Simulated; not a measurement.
# H on IrO2 (100), part 3 of 3

The task, for IrO2: compare the adsorption sites of H.

DFT PBEsol, scalar-relativistic, plane waves, PAW. The steps go on from the part before.

## Step 5: Changing settings: ecutwfc 700 eV, mp_grid.shift [0.5, 0.5, 0.0]

input.yaml

```yaml
crystal:
  lattice:
    - [3.1535737114, 0.0, 0.0]
    - [0.0, 4.471488631, 0.0]
    - [0.0, 0.0, 25.1815472344]
  atoms:
    - { symbol: O, position: [0.5, 0.1912180422, 0.3375487583] }
    - { symbol: Ir, position: [0.0, 0.0, 0.3715033558] }
    - { symbol: O, position: [0.5, 0.8087819578, 0.4054579534] }
    - { symbol: O, position: [0.0, 0.3087819578, 0.4263337839] }
    - { symbol: Ir, position: [0.5, 0.5007145331, 0.460000718] }
    - { symbol: O, position: [0.0, 0.6865113359, 0.4942357706] }
    - { symbol: O, position: [0.5, 0.1999648475, 0.5154900429] }
    - { symbol: Ir, position: [0.0, 0.0301119586, 0.5526014534] }
    - { symbol: O, position: [0.5, 0.8731959939, 0.5875923657] }
    - { symbol: H, position: [0.0, 0.3130312876, 0.5905829136] }
basis:
  ecutwfc: "700 eV"
kpoints:
  mp_grid: { grid: [9, 7, 1], shift: [0.5, 0.5, 0.0] }
hamiltonian:
  xc: pbesol
scf:
  occupations: { method: gaussian, width: 0.1 }
output:
  forces: true
  eigenvalues: true
efield:
  axis: 3
  dipole_correction: true
  ramp_width: 0.04
```

Command:

```bash
$ dft run input.yaml --threads 2 --pin off --max-ram 5120MiB --backend cpu --events-out ev --progress --plain --runs-dir out
```

Output:

```text
Warning: RAYON_NUM_THREADS=2 ignored (pool sized by the plan → 2); use --threads N
Engine: dft, aarch64-unknown-linux-gnu
Pseudopotentials: kind: paw
Pseudopotential: O, paw, valence charge 6, recommended cutoff 420 eV (normal), O.paw
Pseudopotential: Ir, paw, valence charge 17, recommended cutoff 420 eV (normal), Ir.paw
Pseudopotential: H, paw, valence charge 1, recommended cutoff 420 eV (normal), H.paw
Functional definition: PBEsol
  exchange = pbesol_x
  correlation = pbesol_c
Crystal: 10 atoms, lattice volume = 355.089 Å³
Basis set: ecut = 700 eV, 14939 PW (Γ), exchange–correlation on 60×80×450 points (8 copies of the dense FFT grid, shifted against one another)
Bands: 54, of which v1, the nominal top of the filled ones, is band 44 counted from 1 (43 counted from 0)
Symmetry: 2 space group operations
Space group: Pm (ITA 6), of the structure as read, at distance tolerance 7.1e-5 Å
k-points: 20 of 63 (time reversal used)
Non-local potential: O, projectors of the file, l = 0: 2, l = 1: 2, l = 2: 1
Non-local potential: Ir, projectors of the file, l = 0: 3, l = 1: 2, l = 2: 2, l = 3: 1
Non-local potential: H, projectors of the file, l = 0: 2, l = 1: 1
PAW form: soft (Blöchl's): semilocal exchange-correlation on the pseudo side does not see the compensation charge
PAW frozen core: O, regenerated for the run's functional, and the local potential with it (the file was generated under x = pbe(κ = 0.804, μ = 0.2195149727645171), c = pbe(β = 0.06672455060314922))
PAW frozen core: Ir, regenerated for the run's functional, and the local potential with it (the file was generated under x = pbe(κ = 0.804, μ = 0.2195149727645171), c = pbe(β = 0.06672455060314922))
PAW one-centre angular grid: O, 110 points (default); XC on 64 Gauss nodes
PAW one-centre angular grid: Ir, 590 points (default); XC on 64 Gauss nodes
PAW one-centre angular grid: H, 110 points (default); XC on 64 Gauss nodes
Initial density: superposition of atomic densities (neutral atoms: chi_scale 0, normalization atom), corrected by the library's trained network
Initial wavefunctions: pseudopotential atomic-orbital guess
Functional: x = pbesol(κ = 0.804, μ = 0.12345679012345678), c = pbesol(β = 0.046)
SCF iter   1: F=—  HF=-38767.203803 eV  |F-HF|=—  |Δ(HF+E_count)|=         —  Δρ=1.18e-2  dr2=5.40e-1  ethr=1.77e-3  p=-0.026 e·Å  D=-1.31e-2 V/Å  ΔV_dip=0.33 eV  dr2_dipole=4.21e-2  V_vac-E_F(+/−)=6.31/5.98 eV  ⟨swp⟩=7.7  Hψ=4778  notcnv=0  defer=10
efield: sawtooth ramp at fractional position 0.9441 (placed from the atoms, in the widest stretch of the axis that holds none; the zero of the levels goes with the place), width 0.0400; the density the first Hamiltonian is built on has a dipole p = -0.026 e·Å; the dipole correction subtracts the counter field D = -1.31e-2 V/Å, which shifts the + side's vacuum level by +0.33 eV against the − side's; the planar-averaged density in the ramp window peaks in size at 4.3e-6 e/Å³
preconditioner: auto → LDOS  [metal: Δε(μ)=0.053 eV  Ē_g=10.398 eV  σ=0.100 eV  W_gap=0.28  n_scr=56 (ndim 8)  ℏωp=15.8 eV  f_vac=0.668  D(μ)=7.54/eV (n_scr^D=36)  β→1.0]
SCF iter   2: F=—  HF=-38767.141205 eV  |F-HF|=—  |Δ(HF+E_count)|=   6.26e-2  Δρ=6.09e-3  dr2=8.20e-2  ethr=6.14e-4  p=-0.043 e·Å  D=-2.20e-2 V/Å  ΔV_dip=0.55 eV  dr2_dipole=6.86e-5  V_vac-E_F(+/−)=6.50/5.95 eV  ⟨swp⟩=2.1  Hψ=1962  notcnv=0  defer=35
SCF iter   3: F=—  HF=-38767.131386 eV  |F-HF|=—  |Δ(HF+E_count)|=   9.82e-3  Δρ=2.91e-3  dr2=3.08e-2  ethr=9.32e-5  p=-0.043 e·Å  D=-2.19e-2 V/Å  ΔV_dip=0.55 eV  dr2_dipole=5.24e-6  V_vac-E_F(+/−)=6.50/5.95 eV  ⟨swp⟩=2.0  Hψ=1808  notcnv=0  defer=35
SCF iter   4: F=—  HF=-38767.127446 eV  |F-HF|=—  |Δ(HF+E_count)|=   3.94e-3  Δρ=1.57e-3  dr2=9.83e-3  ethr=3.50e-5  p=-0.043 e·Å  D=-2.20e-2 V/Å  ΔV_dip=0.55 eV  dr2_dipole=2.89e-5  V_vac-E_F(+/−)=6.50/5.95 eV  ⟨swp⟩=2.0  Hψ=1476  notcnv=0  defer=35
SCF iter   5: F=—  HF=-38767.126354 eV  |F-HF|=—  |Δ(HF+E_count)|=   1.09e-3  Δρ=6.87e-4  dr2=2.27e-3  ethr=1.12e-5  p=-0.043 e·Å  D=-2.18e-2 V/Å  ΔV_dip=0.55 eV  dr2_dipole=8.84e-5  V_vac-E_F(+/−)=6.51/5.96 eV  ⟨swp⟩=2.7  Hψ=1642  notcnv=0  defer=35
SCF iter   6: F=—  HF=-38767.126081 eV  |F-HF|=—  |Δ(HF+E_count)|=   2.73e-4  Δρ=2.04e-4  dr2=1.60e-4  ethr=2.58e-6  p=-0.042 e·Å  D=-2.16e-2 V/Å  ΔV_dip=0.54 eV  dr2_dipole=4.26e-6  V_vac-E_F(+/−)=6.50/5.96 eV  ⟨swp⟩=2.4  Hψ=1569  notcnv=0  defer=35
SCF iter   7: F=—  HF=-38767.126053 eV  |F-HF|=—  |Δ(HF+E_count)|=   2.75e-5  Δρ=8.18e-5  dr2=3.29e-5  ethr=1.82e-7  p=-0.042 e·Å  D=-2.15e-2 V/Å  ΔV_dip=0.54 eV  dr2_dipole=1.07e-6  V_vac-E_F(+/−)=6.50/5.96 eV  ⟨swp⟩=2.6  Hψ=1671  notcnv=0  defer=35
SCF iter   8: F=—  HF=-38767.125970 eV  |F-HF|=—  |Δ(HF+E_count)|=   8.33e-5  Δρ=4.41e-5  dr2=8.25e-6  ethr=3.74e-8  p=-0.042 e·Å  D=-2.15e-2 V/Å  ΔV_dip=0.54 eV  dr2_dipole=7.47e-8  V_vac-E_F(+/−)=6.50/5.95 eV  ⟨swp⟩=1.2  Hψ=1167  notcnv=0  defer=35
SCF iter   9: F=—  HF=-38767.125971 eV  |F-HF|=—  |Δ(HF+E_count)|=   1.30e-6  Δρ=1.68e-5  dr2=9.04e-7  ethr=9.38e-9  p=-0.042 e·Å  D=-2.15e-2 V/Å  ΔV_dip=0.54 eV  dr2_dipole=8.67e-9  V_vac-E_F(+/−)=6.49/5.95 eV  ⟨swp⟩=2.6  Hψ=1530  notcnv=0  defer=35
SCF iter  10: F=—  HF=-38767.125971 eV  |F-HF|=—  |Δ(HF+E_count)|=   1.49e-7  Δρ=8.41e-6  dr2=2.24e-7  ethr=1.03e-9  p=-0.042 e·Å  D=-2.15e-2 V/Å  ΔV_dip=0.54 eV  dr2_dipole=1.14e-8  V_vac-E_F(+/−)=6.49/5.95 eV  ⟨swp⟩=2.4  Hψ=1607  notcnv=0  defer=35
SCF iter  11: F=-38767.125972 eV  HF=-38767.125972 eV  |F-HF|=5.44e-8  |Δ(HF+E_count)|=   1.55e-7  Δρ=3.29e-6  dr2=4.40e-8  ethr=1.14e-10  p=-0.042 e·Å  D=-2.15e-2 V/Å  ΔV_dip=0.54 eV  dr2_dipole=4.75e-9  V_vac-E_F(+/−)=6.49/5.95 eV  ⟨swp⟩=17.6  Hψ=4564  notcnv=0
SCF 1 converged in 11 iterations: F = -38767.125972 eV  dr2 = 4.40e-8
SCF converged after 11 iterations
Free energy (F): -38767.125972 eV
Harris-Foulkes:  -38767.125972 eV  (|F-HF|=5.44e-8)
Internal energy: -38767.086316 eV  (E = F + TS)
E sigma→0 (E₀):  -38767.106144 eV
Entropy (-TS):   -0.039655 eV (-3.966 meV/atom)
Fermi energy:    -0.644196 eV
Dipole field:    D = -0.021426 V/Å  (p = -0.042046 e·Å, saw-weighted, corrected)
Work function:   Φ+ = 6.4940 eV   Φ− = 5.9544 eV
Levels:          The Fermi level and band energies are counted from a zero that moves with the ramp; work functions are not
--- Per-component energies (eV) ---
  E_band       = -1975.699112
  E_kinetic    = 2910.471984
  E_local      = -117286.470015  (includes V_loc(G=0)·N_el)
  E_nonlocal   = 522.124356
  E_hartree    = 57122.949881
  E_xc         = -1231.845969
  E_vxc        = -1453.462852  (∫ρ·V_xc dr)
  E_paw        = -28177.964400  (= ΣΔE_a)
  E_vpaw       = -914.215883  (= ΣTr[D̂ρ^β])
  E_aug_tail   = 0.001360  (compensation charges beyond the density's cutoff)
  E_efield     = 0.000450  (sawtooth field / dipole correction)
  E_vefield    = -0.062477  (∫n·V_field dr)
  E_ewald      = 47372.638453
  E_core_change = 1.007582  (= ΣΔE_core)
  E_smearing   = -0.039655  (= −TS)
  E_closure    = -0.000000  (closes the sum)
  Σ components = -38767.125972   (vs F -38767.125972, Δ=0.00e0)
--- Forces (eV/Å), atoms counted from 1 ---
  atom   1  O      0.00000000    -1.34653149     0.27551256
  atom   2  Ir     0.00000000     2.11997720     0.33297342
  atom   3  O      0.00000000    -0.54012164    -0.46418357
  atom   4  O      0.00000000    -0.29153388    -0.11997770
  atom   5  Ir     0.00000000    -0.02825977    -0.02602957
  atom   6  O      0.00000000     0.03163854     0.03132360
  atom   7  O      0.00000000     0.03424396     0.01747292
  atom   8  Ir     0.00000000    -0.00206618    -0.04882541
  atom   9  O      0.00000000     0.03213487    -0.00800088
  atom  10  H      0.00000000    -0.00953939     0.00976473
  max |Σ_I F_I| component: 5.78e-5 eV/Å
--- Band table (eV; the first three rows and the last of 20) ---
  k-point 0: bands = ["-94.1886", "-93.7360", "-93.6559", "-51.1586", "-51.0527", "-50.8824", "-50.7559", "-50.6769", "-50.6407", "-50.4675", "-50.3372", "-50.2940", "-21.5221", "-20.7184", "-20.5031", "-19.4611", "-18.7898", "-18.4872", "-9.7652", "-9.5355", "-8.7470", "-8.4930", "-8.2492", "-8.1470", "-7.9581", "-6.6573", "-6.2643", "-5.7180", "-5.2579", "-5.0450", "-4.8223", "-4.6589", "-4.3071", "-4.0350", "-3.8869", "-3.3760", "-3.2600", "-2.7094", "-2.4003", "-2.3278", "-2.0588", "-1.7248", "-1.4085", "-1.0112", "-0.4955", "-0.0330", "0.3151", "2.2220", "3.2962", "3.5896", "3.7256", "4.2751", "4.4709", "5.2815"]
  k-point 1: bands = ["-94.1886", "-93.7360", "-93.6559", "-51.1587", "-51.0527", "-50.8826", "-50.7558", "-50.6769", "-50.6407", "-50.4676", "-50.3373", "-50.2941", "-21.4238", "-20.7770", "-20.5051", "-19.4999", "-18.7902", "-18.5029", "-9.7489", "-9.5376", "-8.7588", "-8.5192", "-8.2402", "-8.1435", "-7.7110", "-6.6513", "-6.1431", "-5.6813", "-5.3639", "-5.0444", "-4.9442", "-4.7359", "-4.4053", "-4.1158", "-3.8812", "-3.5527", "-3.3273", "-2.7076", "-2.4071", "-2.3149", "-2.1056", "-1.5355", "-1.3533", "-0.9749", "-0.4550", "0.0062", "0.2098", "2.4908", "3.2766", "3.6336", "3.7721", "4.2484", "4.4203", "5.6150"]
  k-point 2: bands = ["-94.1886", "-93.7360", "-93.6559", "-51.1589", "-51.0526", "-50.8830", "-50.7557", "-50.6769", "-50.6407", "-50.4677", "-50.3374", "-50.2942", "-21.2652", "-20.8328", "-20.5763", "-19.5282", "-18.7947", "-18.5226", "-9.7416", "-9.5318", "-8.7774", "-8.5401", "-8.2380", "-8.1502", "-7.2460", "-6.6087", "-5.9941", "-5.7640", "-5.4815", "-5.2388", "-5.0562", "-4.8030", "-4.4633", "-4.3366", "-4.0458", "-3.4786", "-3.3582", "-2.7261", "-2.3784", "-2.2854", "-2.1032", "-1.4668", "-1.1798", "-0.9058", "-0.4115", "-0.1221", "0.1841", "2.7034", "3.2797", "3.6236", "3.7461", "4.2722", "4.8056", "6.1640"]
  k-point 19: bands = ["-94.1858", "-93.7332", "-93.6530", "-51.1659", "-51.1518", "-50.8649", "-50.7959", "-50.7521", "-50.7500", "-50.4603", "-50.3208", "-50.2769", "-20.5634", "-20.4744", "-20.0753", "-19.6514", "-18.8924", "-18.5303", "-9.1564", "-9.0286", "-8.6703", "-8.3792", "-7.8422", "-7.7662", "-7.2463", "-6.5787", "-6.5004", "-6.4315", "-5.1985", "-4.7525", "-4.4782", "-4.3475", "-4.1230", "-4.0549", "-4.0115", "-3.8753", "-3.6087", "-2.8702", "-2.5827", "-2.3463", "-2.1850", "-2.1574", "-2.1118", "-0.6243", "-0.3488", "-0.2988", "0.1647", "1.3710", "1.7008", "2.2334", "3.7723", "4.0012", "6.4636", "8.2008"]
```

Wall time 35 s (2 threads of Arm Neoverse V2, shared host); peak memory 1.1 GiB.

| run | ending | energy change | gap (eV) | force (eV/Å) | cycles | time |
| --- | --- | --- | --- | --- | --- | --- |
| step 4 | converged | 0 | 0.00 | 2.24 | - | 3.8 min |
| variant | converged | -4.8 meV/atom | 0.00 | 2.15 | 11 | 35 s |

Changing the cutoff and k-point mesh moves the energy by -4.8 meV/atom, and the largest force goes from 2.24 to 2.15 eV/Å. More than one kind of setting changed, and this run alone doesn't tell their shares apart.

## Step 6: H at the bridge (Ir-O) site

input.yaml

```yaml
crystal:
  lattice:
    - [3.1535737114, 0.0, 0.0]
    - [0.0, 4.471488631, 0.0]
    - [0.0, 0.0, 25.1815472344]
  atoms:
    - { symbol: O, position: [0.5, 0.1912180422, 0.3375487583] }
    - { symbol: Ir, position: [0.0, 0.0, 0.3715033558] }
    - { symbol: O, position: [0.5, 0.8087819578, 0.4054579534] }
    - { symbol: O, position: [0.0, 0.3087819578, 0.4263337839] }
    - { symbol: Ir, position: [0.5, 0.5045496998, 0.4605247482] }
    - { symbol: O, position: [0.0, 0.7125480664, 0.4927300676] }
    - { symbol: O, position: [0.5, 0.2129323929, 0.517784896] }
    - { symbol: Ir, position: [0.0, 0.0067432254, 0.5507550144] }
    - { symbol: O, position: [0.5, 0.8736182035, 0.5885622351] }
    - { symbol: H, position: [0.25, 0.4401807145, 0.5504390812] }
basis:
  ecutwfc: 420
kpoints:
  mp_grid: { grid: [9, 7, 1] }
hamiltonian:
  xc: pbesol
scf:
  occupations: { method: gaussian, width: 0.1 }
output:
  forces: true
  eigenvalues: true
  write_density: true
  write_potential: true
  elf: true
  volumetric_format: npy
relax:
  adjacent_minimum: "off"
  f_tol: 0.03
  max_steps: 70
  constraints: [{ sites: [0, 1, 2, 3] }]
efield:
  axis: 3
  dipole_correction: true
  ramp_width: 0.04
```

Command:

```bash
$ dft run input.yaml --threads 2 --pin off --max-ram 5120MiB --backend cpu --events-out ev --progress --plain --runs-dir out
```

Output:

```text
[... 152 lines left out ...]
SCF 12 converged in 6 iterations: F = -38767.078541 eV  dr2 = 2.19e-8
relax step  12: F+E_penalty+E_count = -38767.07854065 eV  Δ(F+E_penalty+E_count) = -8.080e-5 eV  max|allowed force component| = 2.915e-3 eV/Å  Δτ_max = 0.0037 Å  (6 SCF iters, accepted)
WARN: The output density's exchange-correlation potential varies sharply where the density is thin. Do not read a vacuum level from v_tot or v_xc, or from such a field of the output density. On a cell that repeats whose density bears no net charge and no dipole along the vacuum's axis use v_es (v_loc + v_h of the components); under efield.dipole_correction with no amplitude use v_es + v_field, which holds any external_charges[].barrier, or the levels of the report's work_function block, which leave it out; under a non-zero efield.amplitude the vacuum is tilted and has no level; on a cell that repeats and bears such a dipole with no correction it is tilted too, and efield.dipole_correction with no amplitude gives each side of its ramp a level where efield: is served; in a cell that repeats whose density bears a net charge (total_charge, or a fill off its count) it is curved and has none; of a slab under crystal.periodic whose density bears no net charge use v_es, which has a level on each side, short of where the two are joined; of another it falls or rises all the way out and has none; of a slab beside external_charges read slab_vacuum_level instead, which it has where they leave it neutral. The grid or the basis barely resolves most such structure, and the values can differ between equally converged runs; as a rule a tighter scf.convergence.dr2_threshold does not remove it. Where the density itself ripples (under the LDA too) a higher basis.ecutwfc lessens it. The files hold the spikes' plane waves up to the density's cutoff. Files: v_tot_of_output_density and the like, and their columns of v_z.tsv (output.write_potential); v_xc_of_output_density and the like, and their columns of v_comp_z.tsv (output.write_potential_components). Measured: with its Gaussian average of σ = 0.25 Å subtracted twice, the exchange-correlation potential is over 0.1 eV at 138 of the grid points where the equally averaged density (valence and model cores) is under 1e-3 e/Å³, and 0.254 eV at the most among them, at an averaged density of 5.6e-7 e/Å³. The input density's (outcome.potential() and, of a run that writes arrays, v_tot and v_xc) is over 0.1 eV, so measured, at 946 points of its own thin density, 0.273 eV at the most. See output.write_potential in the manual, Limitations
SCF converged after 6 iterations
Free energy (F): -38767.078541 eV
Harris-Foulkes:  -38767.078540 eV  (|F-HF|=2.64e-7)
Internal energy: -38767.042118 eV  (E = F + TS)
E sigma→0 (E₀):  -38767.060329 eV
Entropy (-TS):   -0.036423 eV (-3.642 meV/atom)
Fermi energy:    -0.673585 eV
Dipole field:    D = -0.021061 V/Å  (p = -0.041330 e·Å, saw-weighted, corrected)
Work function:   Φ+ = 6.5197 eV   Φ− = 5.9893 eV
Levels:          The Fermi level and band energies are counted from a zero that moves with the ramp; work functions are not
--- Per-component energies (eV) ---
  E_band       = -1976.043499
  E_kinetic    = 2911.200665
  E_local      = -117270.479514  (includes V_loc(G=0)·N_el)
  E_nonlocal   = 521.347709
  E_hartree    = 57114.783105
  E_xc         = -1232.037312
  E_vxc        = -1453.710881  (∫ρ·V_xc dr)
  E_paw        = -28177.730958  (= ΣΔE_a)
  E_vpaw       = -913.978965  (= ΣTr[D̂ρ^β])
  E_aug_tail   = 0.013602  (compensation charges beyond the density's cutoff)
  E_efield     = 0.000435  (sawtooth field / dipole correction)
  E_vefield    = -0.013263  (∫n·V_field dr)
  E_ewald      = 47364.852568
  E_core_change = 1.007582  (= ΣΔE_core)
  E_smearing   = -0.036423  (= −TS)
  E_closure    = 0.000000  (closes the sum)
  Σ components = -38767.078541   (vs F -38767.078541, Δ=0.00e0)
--- Forces (eV/Å), atoms counted from 1 ---
  atom   1  O      0.00008126    -1.37127393     0.25460776
  atom   2  Ir    -0.00006157     2.20370781     0.40355313
  atom   3  O      0.00019407    -0.57691773    -0.53083595
  atom   4  O     -0.00013243    -0.25666555    -0.12716692
  atom   5  Ir    -0.00037292     0.00196451     0.00139788
  atom   6  O     -0.00075777     0.00024997     0.00137526
  atom   7  O      0.00117773     0.00079590    -0.00016753
  atom   8  Ir     0.00291544    -0.00150602     0.00059211
  atom   9  O     -0.00222226     0.00163536    -0.00166463
  atom  10  H     -0.00081793    -0.00192641    -0.00167257
  max |Σ_I F_I| component: 6.39e-5 eV/Å
--- Band table (eV; the first three rows and the last of 32) ---
  k-point 0: bands = ["-94.1866", "-93.7477", "-93.6516", "-51.1633", "-51.0591", "-50.8718", "-50.7647", "-50.6670", "-50.6390", "-50.4525", "-50.3678", "-50.3105", "-21.5723", "-20.7322", "-20.5302", "-19.4512", "-18.7710", "-18.4794", "-9.8116", "-9.5387", "-8.7711", "-8.4626", "-8.3689", "-8.2251", "-8.0218", "-6.6897", "-6.2737", "-5.5530", "-5.0988", "-5.0579", "-4.7994", "-4.5870", "-4.2129", "-4.0475", "-3.8840", "-3.3324", "-3.2244", "-2.7830", "-2.3358", "-2.2698", "-2.2452", "-1.8172", "-1.5309", "-1.1088", "-0.4767", "-0.0598", "0.3579", "2.1485", "3.3867", "3.5682", "3.8522", "4.3953", "4.4604", "5.1486"]
[... 3 lines left out ...]
--- Relaxed structure (12 steps of the walk, 12 accepted, 0 SCFs on fresh bases) ---
  F+E_penalty+E_count = -38767.07854065 eV   max|allowed force component| = 2.915e-3 eV/Å
  atoms:
    - { symbol: O, position: [0.5, 0.19121804220000002, 0.33754875830000003] }
    - { symbol: Ir, position: [0.0, 0.0, 0.37150335580000005] }
    - { symbol: O, position: [0.5, 0.8087819578, 0.40545795340000007] }
    - { symbol: O, position: [0.0, 0.3087819578, 0.42633378390000004] }
    - { symbol: Ir, position: [0.5000019038888709, 0.5007941354646227, 0.46002702327762934] }
    - { symbol: O, position: [6.087650431506799e-6, 0.6869243095024101, 0.49425749534102736] }
    - { symbol: O, position: [0.49993602702829265, 0.20044882138780906, 0.515574583612048] }
    - { symbol: Ir, position: [-4.253411888941956e-5, 0.030502942216861735, 0.5526592934616308] }
    - { symbol: O, position: [0.5000322388975196, 0.8725643804531322, 0.5874979854083388] }
    - { symbol: H, position: [8.246905249412427e-5, 0.3118547075212192, 0.5909863836630769] }
```

Wall time 5.6 min (2 threads of Arm Neoverse V2, shared host); peak memory 0.94 GiB.

Over 12 steps the energy fell by 2.074 eV, and no atom moved more than 1.41 Å.

This gives work function 6.52 eV (top face), 5.99 eV (bottom face); dipole along +c -0.041 e·Å per cell.

Density in a lattice plane of the grid's cell (edges 4.47 and 25.18 Å, at 0.000 of the third edge), which holds Ir and O and H.

Ten even steps from '0' (0.00 e/Å³) to '9' (8.99 e/Å³):
```
000000
000000
000000
000000
000000
000000
000000
000000
950001
000071
002000
311000
610000
000000
000000
000000
000000
000000
000000
000000
```
Columns run along the first of these edges and rows up along the second, over one cell in 6 and 20 even steps from the bottom left corner. Atoms in the plane (fractional): Ir at (0.00, 0.37), O at (0.31, 0.43), O at (0.69, 0.49), Ir at (0.03, 0.55), H at (0.31, 0.59).

ELF in the same plane.

Ten even steps from '0' (0.00) to '9' (1.00):
```
000000
000000
000000
000000
000000
000000
004000
369601
463014
110648
077121
637404
751012
100000
000000
000000
000000
000000
000000
000000
```
Columns run along the first of these edges and rows up along the second, over one cell in 6 and 20 even steps from the bottom left corner. Atoms in the plane (fractional): Ir at (0.00, 0.37), O at (0.31, 0.43), O at (0.69, 0.49), Ir at (0.03, 0.55), H at (0.31, 0.59).

Both are smooth fields of the valence electrons: close to the nuclei they are not physical.

Maxima of ELF outside the ion cores: 1.00 at H; 0.90 beside O, off the lines to its neighbours, 0.6 Å from O; 0.83 in the shell around O, 0.6 Å from O.

## Step 7: H: energies by site

E_ads = E(slab + H) − E(slab) − E(free H), negative where bound. The free H was computed alone in a box, spin-polarised where it has unpaired electrons: -13.297 eV. Places are fractions of a and b; there is one adsorbate per 14.1 Å². Heights count from the highest slab atom, and bonded means within 1.25 times the sum of covalent radii.

```tsv
start	ends at	E_ads (eV)	height (Å)	shortest contact (Å)	Δφ, top (eV)	Δ dipole (e·Å)
top (O) at (0.50, 0.87)	(0.50, 0.86), 1 bonded	-3.11	0.93	H–O 0.97	-3.40	+0.264
hollow (nearest Ir) at (0.00, 0.51)	(0.00, 0.31), 1 bonded	-3.13	0.08	H–Ir 1.59	+0.42	-0.035
bridge (Ir-O) at (0.25, 0.44)	(0.00, 0.31), 1 bonded	-3.13	0.09	H–Ir 1.59	+0.41	-0.035
```

## Step 8: Results

This closing draws on all 3 parts.

| quantity | value |
| --- | --- |
| H: lowest end | E_ads -3.13 eV, from the hollow (nearest Ir) start, 1 bonded, 0.08 Å high |

In words: H binds with 3.13 eV at best, a strong chemical bond when counted from the free atom, not from the element's molecule or solid; the ends span 0.03 eV. On the way to the lowest end the anchoring atom slid 0.9 Å from where it was put. It raises the work function by 0.42 eV, as a dipole layer with its negative end outwards does. The slab runs have no spin polarisation, while the free adsorbate has its spin; a moment that survived on the surface would lower E_ads. A start on a symmetric site keeps its symmetry, so an end may be a saddle point and not a minimum. Spin-orbit coupling is left out for Ir. The final runs have no spin polarisation, so a magnetic state may lie lower.
